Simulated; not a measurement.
Runs of the program on ThIr2. It takes space group Fd-3m (No. 227, cubic). The conventional cell has a = 7.642 Å, b = 7.642 Å, c = 7.642 Å, α = 90.00°, β = 90.00°, γ = 90.00°. Around Th (site symmetry -43m) lie 12 Ir at 3.17 Å and 4 Th at 3.31 Å. Ir (site symmetry -3m) is surrounded by 6 Ir at 2.70 Å.

```tsv
level	U	hubbard projectors	double counting	gap on the mesh (eV)	pressure (GPa)
r2SCAN+U	Ir d U = 4 eV, Th f U = 4 eV	ortho-atomic (the default)	fll (the default)	none	8.5
r2SCAN+U	Ir d U = 3 eV, Th f U = 3 eV	ortho-atomic (the default)	fll (the default)	none	7.1
r2SCAN+U	Ir d U = 2 eV, Th f U = 2 eV	ortho-atomic (the default)	fll (the default)	none	(a)
r2SCAN	-	-	-	none	3.0
```

Alike in all rows: task density of states; potentials or basis built-in PAW; no spin polarisation; cell as given; k mesh 5 × 5 × 5; cutoff (eV) 500; smearing fermi-dirac 0.05 eV.

Problem. Estimate the missing entries.

Solution. (a) 5.7.

Caveats: the magnetic or orbital state may not be the lowest; spin-orbit coupling is left out, which moves the levels of the heavy elements; the PAW data sets come from PBE, with cores solved anew for the run's functional, which leaves a small shift of forces and pressure; the density of states is complete only up to the lowest level of the last band computed; U without spin polarisation on a metal has little footing (some runs); the U is typed as a test and isn't derived for this compound (some runs).

A k mesh can miss the band edges, and the runs leave out spin-orbit coupling on Ir, Th.

A gap of «none» marks a metal or a gap under the smearing width.

Time and hardware: 4 timed runs behind this (inputs of 6 atoms) took 13 to 17 s of wall time each, on 2 threads of Arm Neoverse V1. Launch command: `dft run input.yaml --threads 2 --pin off --max-ram 5632MiB --backend cpu --events-out ev --progress --plain --runs-dir out`. The hosts were shared with other jobs. The program was a development build.
